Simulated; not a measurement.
## Notes on ThIr5

```
Ir Th
1.0
     5.29682    0.00000    0.00000
    -2.64841    4.58718    0.00000
     0.00000    0.00000    4.23984
Ir Th
5 1
Cartesian
  2.6484 0.0000 2.1199
  1.3242 2.2936 2.1199
  -1.3242 2.2936 2.1199
  -0.0003 3.0583 0.0000
  2.6481 1.5289 0.0000
  0.0000 0.0000 0.0000
```

Level: PBE, no spin polarisation; 420 eV; 7×7×8 Γ-centred mesh; fermi-dirac occupations (width 0.1 eV); the program, fixed geometry.

Is it stable against the elements?

-0.38 eV an atom against the elements' usual phases (free molecules for gases, crystals otherwise, with no correction for O₂ or N₂), so it is bound against them; other compounds may still compete. Relaxing would lower it.

Is there a gap?

It is a metal, with about 7.2 states/eV a cell as the mean within 0.25 eV of the Fermi level, mostly Ir d (80 %).

What does the stress say?

The pressure is 12.3 GPa (compression positive), so with the atoms held at these fractions the cell would first expand. The principal stresses 9.1, 9.1, 18.6 GPa differ, so its shape would change too.

Give the Bader charges.

Bader charges in e: Th +1.94, Ir -0.42 to -0.37. In the mean Th gives up most and Ir takes most.

Origin: a database entry at a rescaled volume. Caveats: atoms or cell far from equilibrium.

The run behind this (6 atoms in its input) took 60 s on one thread (processor not recorded). The program was a development build.
